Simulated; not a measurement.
## Formation energy of Cr₂B

Method: r²SCAN, scalar-relativistic; collinear spin; PAW, 500 eV, Γ-centred 8×8×8 mesh, 0.05 eV Gaussian smearing; PAW files: the program's generated set soft_2.

The chain of runs began from a cell as deposited in COD, expanded in volume.

Symmetry: I4/mcm, No. 140, tetragonal system. The conventional cell has a = 5.106 Å, b = 5.106 Å, c = 4.248 Å, α = 90.00°, β = 90.00°, γ = 90.00°. Around Cr (site symmetry m2m) lie 4 B at 2.18 Å and 3 Cr at 2.40 to 2.45 Å. Around B (site symmetry 422) lie 2 B at 2.12 Å and 8 Cr at 2.18 Å. (Neighbours are counted to 15 % beyond the shortest distance.)

The elements were computed in their standard states with the same datasets, cutoff and functional. Total energies depend on the potentials used, so only differences within one code and one set of settings carry meaning.

Energy of the relaxed cell (6 atoms, smearing extrapolated to zero): -13845.268 eV. Elements, in eV/atom: Cr -3382.714, B -156.554.

What is the formation energy?

[-13845.268 − (4 × -3382.714 + 2 × -156.554)] / 6 = -0.22 eV/atom, or -21 kJ per mole of atoms.

The value is for 0 K, without zero-point energy. A negative value shows stability against the elements alone, not against other compounds or structures. The relaxed cell is 5 % smaller in volume than the cell of this structure in the Crystallography Open Database (9.67 Å³/atom, 1953).

The r2SCAN single point behind this (6 atoms in its input) took 2.2 min (wall time) on 4 threads of Arm Neoverse N1, with a peak memory of 0.88 GiB. Launch command: `dft run input.yaml --threads 4 --pin off --max-ram 7168MiB --backend cpu --events-out ev --progress --plain --runs-dir out`. The host was shared with other jobs. The program was a development build.
